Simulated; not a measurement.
Here is a calculation.

input.yaml

```yaml
crystal:
  lattice:
    - [3.258, 0.0, 0.0]
    - [0.0, 3.937, 0.0]
    - [0.0, 0.0, 7.803]
  atoms:
    - { symbol: Ti, position: [0.5, 0.0, 0.9] }
    - { symbol: Ti, position: [0.0, 0.5, 0.1] }
    - { symbol: Cl, position: [0.0, 0.0, 0.67] }
    - { symbol: Cl, position: [0.5, 0.5, 0.33] }
    - { symbol: "N", position: [0.0, 0.0, 0.05] }
    - { symbol: "N", position: [0.5, 0.5, 0.95] }
hamiltonian:
  xc: lda
  pseudopotentials: { kind: paw }
kpoints:
  mp_grid: { grid: [8, 7, 4] }
  band_path:
    path:
      - [[0.0, 0.0, 0.0], [0.5, 0.0, 0.0], [0.5, 0.5, 0.0], [0.0, 0.5, 0.0], [0.0, 0.0, 0.0], [0.0, 0.0, 0.5], [0.5, 0.0, 0.5], [0.5, 0.5, 0.5], [0.0, 0.5, 0.5], [0.0, 0.0, 0.5]]
      - [[0.0, 0.5, 0.0], [0.0, 0.5, 0.5]]
      - [[0.5, 0.0, 0.5], [0.5, 0.0, 0.0]]
      - [[0.5, 0.5, 0.0], [0.5, 0.5, 0.5]]
    npoints: 14
scf:
  occupations: { method: fermi_dirac, width: 0.05 }
  n_extra_bands: 15
output:
  forces: true
  stress: true
  eigenvalues: true
  fatbands: true
```

Potentials or basis: built-in PAW.

Run with:

```console
$ dft run input.yaml --threads 2 --pin off --max-ram 5632MiB --backend cpu --events-out ev --progress --plain --runs-dir out
```

**Question.** Predict the band gap along the path.

**Answer.** 0.53 eV, direct.

**Question.** Estimate the band gap on the k mesh.

**Answer.** 0.53 eV, direct.

**Question.** Estimate the pressure.

**Answer.** -5.1 GPa.

Stress tensor (GPa, compression positive):
```
-6.03  0.00  0.00
 0.00 -5.98  0.00
 0.00  0.00 -3.36
```

Caveat: the PAW data sets come from PBE, with cores solved anew for the run's functional, which leaves a small shift of forces and pressure. A hybrid or GW would open this gap; LDA tends to underestimate it.

Timing: the LDA band structure behind this (6 atoms in its input) took 44 s of wall time on 2 threads of Intel Xeon at 2.5 GHz (Skylake/Cascade Lake), with a peak memory of 0.57 GiB. The host was shared, so the time is rough. The program was a development build.
